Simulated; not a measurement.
**Strain and the gap of CaTiO₃ (Pm-3m)**

A 5-atom cell of CaTiO₃ started from a crystallographic database, relaxed with r2SCAN in a plane-wave code. Space group Pm-3m (No. 221), cubic; conventional cell a = 3.852 Å, 11.43 Å³ an atom. Around Ca lie 12 O at 2.72 Å; around Ti lie 6 O at 1.93 Å; around O lie 2 Ti at 1.93 Å and 4 Ca at 2.72 Å.

The axes x, y and z are those of this cell:
```
Ca Ti O
1.0
     2.72377   -2.72381    0.00000
     2.72377    2.72381    0.00000
     0.00000    0.00000    3.85202
Ca Ti O
1 1 3
Direct
  0.50000 0.50000 0.00000
  0.00000 0.00000 0.50000
  0.00000 0.00000 0.00000
  0.00000 0.50000 0.50000
  0.50000 0.00000 0.50000
```

Unstrained: PBE gives an indirect gap of 1.933 eV, from R to Γ; the least direct gap is 2.376 eV at Γ. r2SCAN gives an indirect gap of 2.324 eV, from R to Γ; the least direct gap is 2.795 eV at Γ. The HSE06 gap is indirect, 3.395 eV (R to Γ), below the direct gap of 3.904 eV at Γ. Meshes: PBE 6×6×6, r2SCAN 6×6×6, HSE06 4×4×4. Strains are changes of length per length. After each strain the atoms were relaxed again with r2SCAN in this cell and within any symmetry left, so distortions that break it or need a larger cell weren't tested; points keep the names that they have in the unstrained zone. The values are computed, spin-unpolarised, and not measurements.

Changes of the least gap in eV (an overlap counts as a negative gap):
```json
{"strain": "uniaxial +2.69 % along y", "volume change (%)": "+2.7", "space group": "Cmmm", "PBE": "-0.111", "r2SCAN": "-0.121", "HSE06": "-0.129", "energy rise, r2SCAN (meV/atom)": "8.4"}
{"strain": "biaxial +3.28 % in x and y, z held", "volume change (%)": "+6.7", "space group": "P4/mmm", "PBE": "-0.161", "r2SCAN": "-0.183", "HSE06": "-0.185", "energy rise, r2SCAN (meV/atom)": "32.9"}
{"strain": "isotropic -3.07 % on every length", "volume change (%)": "-8.9", "space group": "Pm-3m", "PBE": "+0.155", "r2SCAN": "+0.186", "HSE06": "+0.204", "energy rise, r2SCAN (meV/atom)": "65.5"}
```

Uniaxial +2.69 % along y, other directions held. HSE06: the gap goes from 3.395 to 3.265 eV (-0.129 eV). Stress change with r2SCAN, compression positive: xx -3.16, yy -8.65, zz -2.66 GPa.

Biaxial +3.28 % in x and y, z held. HSE06: the gap goes from 3.395 to 3.209 eV (-0.185 eV). Stress change with r2SCAN, compression positive: xx -12.95, yy -12.95, zz -6.13 GPa.

Isotropic -3.07 % on every length. HSE06: the gap goes from 3.395 to 3.599 eV (+0.204 eV). Stress change with r2SCAN, compression positive: xx +22.24, yy +22.24, zz +22.24 GPa. For HSE06, dE_g/d ln V = -2.2 eV over this step.

The meshes of the hybrids are coarse, so their gaps aren't converged to the digits shown.

Wall-clock times with 5 atoms in the input: PBE single point (4 runs), 1.3 to 1.5 s each; r2SCAN single point (4 runs), 3.2 to 3.6 s each; HSE06 single point (4 runs), 18 to 23 s each. They ran on 4 threads of Arm Neoverse V2. Launch command: `dft run input.yaml --threads 4 --pin off --max-ram 4608MiB --backend cpu --events-out ev --progress --plain --runs-dir out`. The times give a sense of scale, and aren't a controlled comparison. The hosts were shared with other jobs. The program was a development build.
